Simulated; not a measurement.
Wanted: the native input for a run.

* Task: relaxation of cell and atoms
* Functional: r2SCAN
* Potentials or basis: built-in PAW
* Cutoff: 500 eV (not typed: the program's choice for these potentials)
* k mesh: 6 × 6 × 6
* Occupations: fermi-dirac, width 0.05 eV
* Spin: collinear spin, ferromagnetic start
* Starting moments: [4.0, 0.0, 0.0, 0.0, 0.0] μB
* Hubbard terms: Mn d U = 8 eV
* Hubbard projectors: ortho-atomic (the default)
* Double counting: fll (the default)

Crystal: KMnF3.

```
Mn K F
1.0
     4.18930    0.00000    0.00000
     0.00000    4.18930    0.00000
     0.00000    0.00000    4.18930
Mn K F
1 1 3
Cartesian
  0.0000 0.0000 0.0000
  2.0947 2.0947 2.0947
  0.0000 0.0000 2.0947
  0.0000 2.0947 0.0000
  2.0947 0.0000 0.0000
```

The input as run:

input.yaml

```yaml
crystal:
  lattice:
    - [4.1893, 0.0, 0.0]
    - [0.0, 4.1893, 0.0]
    - [0.0, 0.0, 4.1893]
  atoms:
    - { symbol: Mn, position: [0.0, 0.0, 0.0], spin: 4.0 }
    - { symbol: K, position: [0.5, 0.5, 0.5] }
    - { symbol: F, position: [0.0, 0.0, 0.5] }
    - { symbol: F, position: [0.0, 0.5, 0.0] }
    - { symbol: F, position: [0.5, 0.0, 0.0] }
hamiltonian:
  xc: r2scan
  pseudopotentials: { kind: paw }
  hubbard: { sites: [{ species: Mn, l: d, u_eff: 8.0 }] }
magnetization:
  spin_polarized: true
kpoints:
  mp_grid: { grid: [6, 6, 6] }
scf:
  occupations: { method: fermi_dirac, width: 0.05 }
output:
  forces: true
  stress: true
  eigenvalues: true
relax:
  f_tol: 0.01
  max_steps: 40
  cell: { stress_tol: 0.05 }
```

Potentials or basis: built-in PAW.

The run is started by

```console
$ dft run input.yaml --threads 2 --pin off --max-ram 5632MiB --backend cpu --events-out ev --progress --plain --runs-dir out
```

Results of the run:

```
Relaxed volume                         : 15.15 Å³/atom
Relaxed cell                           : a = 4.231 Å, b = 4.231 Å, c = 4.231 Å, α = 90.00°, β = 90.00°, γ = 90.00°
Space group after relaxing (to 0.05 Å) : Pm-3m (No. 221)
Energy gained by relaxing              : 2.9 meV/atom
Ionic steps                            : 5
Pressure after relaxing                : 0.0 GPa
Band gap on the k mesh                 : 4.36 eV, indirect (least direct gap 6.82 eV)
Net moment                             : 5.00 μB per cell
Absolute moment                        : 5.00 μB per cell
Site moments                           : Mn +4.32; K +0.00; F +0.03 μB
```

Caveat: the magnetic or orbital state may not be the lowest; the plane-wave basis is chosen anew once the cell has moved, so the energies of steps on either side of that aren't comparable; a cell with one magnetic atom can't hold antiferromagnetic order, which such compounds often take; the PAW data sets come from PBE, with cores solved anew for the run's functional, which leaves a small shift of forces and pressure.

Wall time 21 s on 2 threads of Intel(R) Xeon(R) 6975P-C (Granite Rapids), on a shared host, peak memory 0.67 GiB.
